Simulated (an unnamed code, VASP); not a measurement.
# One calculation of AgBr, two programs

```
CELL_PARAMETERS angstrom
0.00000 2.87015 2.87015
2.87015 0.00000 2.87015
2.87015 2.87015 0.00000
ATOMIC_POSITIONS crystal
Ag 0.00000 0.00000 0.00000
Br 0.50000 0.50000 0.50000
```

Alike in both runs: task relaxation of cell and atoms; functional PBEsol0; k mesh 4 × 4 × 4; occupations fermi-dirac, width 0.02 eV; no spin polarisation.

```csv
,VASP,unnamed code
version,VASP 6.6.1,unnamed code
potentials or method,"VASP PAW PBE potentials, release 64 (Ag, Br)",unnamed-code PAW
plane-wave cutoff (eV),600,420
valence electrons in the cell,18,26
```

|  | VASP | unnamed code | unnamed code less VASP |
| --- | --- | --- | --- |
| gap on the k mesh at the Fermi level, each at its own relaxed structure (eV) | 2.57 | 2.56 | -0.015 |
| relaxed volume (Å³/atom) | 23.19 | 23.31 | +0.127 |
| relaxed cell length with the largest relative difference (Å) | 4.033 | 4.040 | +0.0073 |
| energy change over the relaxation (meV/atom) | -1 | -1 | +0.4 |

The two sets of potentials don't hold the same shells in valence.

Caveats: the k mesh is coarse (spacing up to 0.47 Å⁻¹), so the values aren't converged, least of all with exact exchange; the PAW data sets were made with another functional, which shifts forces and pressure a little (VASP); the plane-wave basis is chosen anew once the cell has moved, so the energies of steps on either side of that aren't comparable (unnamed code); the PAW data sets come from PBE, with cores solved anew for the run's functional, which leaves a small shift of forces and pressure (unnamed code). A k mesh can miss the band edges.

Time and hardware:

- unnamed code: 22 s of wall time on 2 threads of an Intel Xeon Platinum 8488C (Sapphire Rapids), started by `dft run input.yaml --threads 2 --pin off --max-ram 5632MiB --backend cpu --events-out ev --progress --plain --runs-dir out`.

Each run was timed once on a shared host, so it is rough. The unnamed code's time covers its whole relaxation, of 4 steps. The unnamed code was a development build.
